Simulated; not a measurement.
What DFT gives for SrAl2B2O7

```xyz
12
Lattice="2.4564 4.2546 0.0000 -2.4564 4.2546 0.0000 0.0000 -2.8364 7.9930" Properties=species:S:1:pos:R:3 pbc="T T T"
O     0.0002    2.8362    3.9957
O    -1.5640    3.1877    6.3361
O     0.4778    1.3063    6.3361
O     1.0862    4.0152    6.3361
O     1.0862    1.6576    1.6570
O    -1.5640    2.4851    1.6570
O     0.4778    4.3665    1.6570
Sr    0.0000    0.0000    0.0000
Al    0.0002    2.8362    5.6839
Al   -0.0002    2.8365    2.3092
B     0.0002    5.6726    1.6450
B    -0.0002    0.0001    6.3481
```

Level: PBE, no spin polarisation; 420 eV; 6×6×6 Γ-centred mesh; gaussian occupations (width 0.0794 eV); the program, fixed geometry.

- Band edges: Within 0.7 eV of the edges, the states project mainly on O p (93 %) below the gap and on Sr s (41 %) and O s (20 %) above it.
- Stress: The pressure is 3.2 GPa (compression positive), so with the atoms held at these fractions the cell would first expand; the forces are large, so a full relaxation may end otherwise.
- Charges: Bader charges in e: Sr +1.65, Al +2.55, B +2.35, O -1.66 to -1.63. In the mean Al gives up most and O takes most.
- Formation energy: -2.80 eV an atom against the elements' usual phases (free molecules for gases, crystals otherwise, with no correction for O₂ or N₂), so it is bound against them; other compounds may still compete. Relaxing would lower it.
- Electronic structure: The gap is 4.17 eV, indirect (the least direct gap found is 4.18 eV).

Origin: a database entry at a rescaled volume. Caveats: forces this large suggest misplaced atoms in the database entry; atoms or cell far from equilibrium.

Cost: 2.4 min on 1 thread of Arm Neoverse V2, with other jobs on the host, peak memory 0.57 GiB (start from a saved density). The time holds forces, stress, Bader, DOS, bands, ELF.
